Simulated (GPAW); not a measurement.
Runs of GPAW 26.7.0 on ZnSe (Stilleite). It takes space group F-43m (No. 216, cubic). The conventional cell has a = 5.668 Å, b = 5.668 Å, c = 5.668 Å, α = 90.00°, β = 90.00°, γ = 90.00°. Se (site symmetry -43m) is surrounded by 4 Zn at 2.45 Å. Zn (site symmetry -43m) has 4 Se at 2.45 Å as nearest neighbours. 

```tsv
task	level	potentials or basis	spin	fixed moment (μB)	cell	k mesh	cutoff (eV)	smearing	maxiter	eps inf used	exx fraction	response ecut	frequency	grid spacing	other keys	mesh quality	gap on the mesh (eV)	pressure (GPa)
one-shot levels on a semilocal density	r2SCAN	GPAW PAW data sets (gpaw-data 1.2.1), pw	off	-	as given	6 × 6 × 6	400	fermi-dirac 0.001 eV	150	6.754	-	-	-	-	-	not flagged	(a)	-
hybrid scf	TPSSh	GPAW PAW data sets (gpaw-data 1.2.1), pw	off	-	as given	4 × 4 × 4	400	fermi-dirac 0.001 eV	40	-	0.1	-	-	-	-	coarse	2.17	-
relaxation of the atoms	M06-L	GPAW PAW data sets (gpaw-data 1.2.1), pw	off	-	atoms relaxed from: atoms moved at random, drawn with an rms of 0.02 Å	4 × 4 × 4	600	fermi-dirac 0.05 eV	150	-	-	-	-	-	-	coarse	1.60	-
single point	rSCAN	GPAW PAW data sets (gpaw-data 1.2.1), fd	off	-	volume scaled by 0.88	9 × 9 × 9	-	fermi-dirac 0.05 eV	150	-	-	-	-	0.15 Å	-	not flagged	2.44	-
electrostatic potential	r4SCAN	GPAW PAW data sets (gpaw-data 1.2.1), pw	off	-	volume scaled by 1.04	8 × 8 × 8	600	fermi-dirac 0.05 eV	150	-	-	-	-	-	-	not flagged	1.60	-3.1
band structure	RPBE+D3(BJ)+ATM	the program's PAW data sets (release 1.2.1) made for this functional, pw	SOC, no magnetisation	-	volume scaled by 0.8	9 × 9 × 9	600	fermi-dirac 0.05 eV	150	-	-	-	-	-	-	not flagged	(b)	14.1
```

Fill in the values left out.

(a) 1.87; (b) 2.28.

Caveats: some runs use coarse meshes; the PAW data sets were made with another functional, which shifts forces and pressure a little (some runs); energy and the plain gap are those of the semilocal run (some runs); the hybrids' values are one shot on its orbitals and mesh (some runs); exact exchange converges slowly with the k mesh, and this mesh is small (some runs); the scaled meta-GGA exchange is a class typed in the script (some runs); the real-space grid changes only in steps as the cell moves (some runs).

A k mesh can miss the band edges, and rows without SOC leave out spin-orbit coupling on Se.

Runs at the PBE level aren't shown here.

Cost: 6 timed runs behind this (inputs of 2 atoms) needed 63 s to 24 min of wall time each (median 3.6 min), on one thread of Arm Neoverse V1. Of these: rSCAN single point, 94 s; M06-L relaxation, 8.7 min. Each time covers all that its run computed. The hosts were shared with other jobs, which can slow a run.
